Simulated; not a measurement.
Relaxing beryllium (hcp)

Computed with an electronic-structure code, DFT, RPBE, plane waves (420 eV) with PAW, scalar-relativistic. (PAW data from PBE, frozen cores regenerated.)

k-point mesh 16×16×9, Fermi-Dirac smearing 0.1 eV, no spin polarisation. Cell and atoms relax.

Starting structure:

```cif
data_structure
_symmetry_space_group_name_H-M 'P 1'
_symmetry_Int_Tables_number 1
_cell_length_a 2.2866
_cell_length_b 2.2866
_cell_length_c 3.5833
_cell_angle_alpha 90.000
_cell_angle_beta 90.000
_cell_angle_gamma 120.000
_cell_volume 16.23
loop_
_atom_site_label
_atom_site_type_symbol
_atom_site_fract_x
_atom_site_fract_y
_atom_site_fract_z
_atom_site_occupancy
Be1 Be 0.33333 0.66667 0.25000 1
Be2 Be 0.66667 0.33333 0.75000 1
```

Q: What cell does the relaxation end in?

A: P6_3/mmc with a = 2.286 Å, c = 3.587 Å (c/a = 1.569); 8.11 Å³ per atom against 8.11 at the start (0.0 %).

Q: How much energy does the relaxation gain?

A: 0.0 meV per atom.

Path of the relaxation (the plane waves are chosen anew near the end, which can shift the energy a little):

| step | E − E(final) (meV/atom) | V (Å³/atom) | P (GPa) | max force (eV/Å) |
| --- | --- | --- | --- | --- |
| 0 | 0.01 | 8.113 | 0.06 | 0.000 |
| 1 | 0.00 | 8.114 | 0.02 | 0.000 |
| 2 | 0.00 | 8.114 | 0.02 | 0.000 |

A run of the RPBE relaxation behind this (2 atoms in its input) took 1.6 s (wall time) on 4 threads (processor not recorded). The program was a development build.
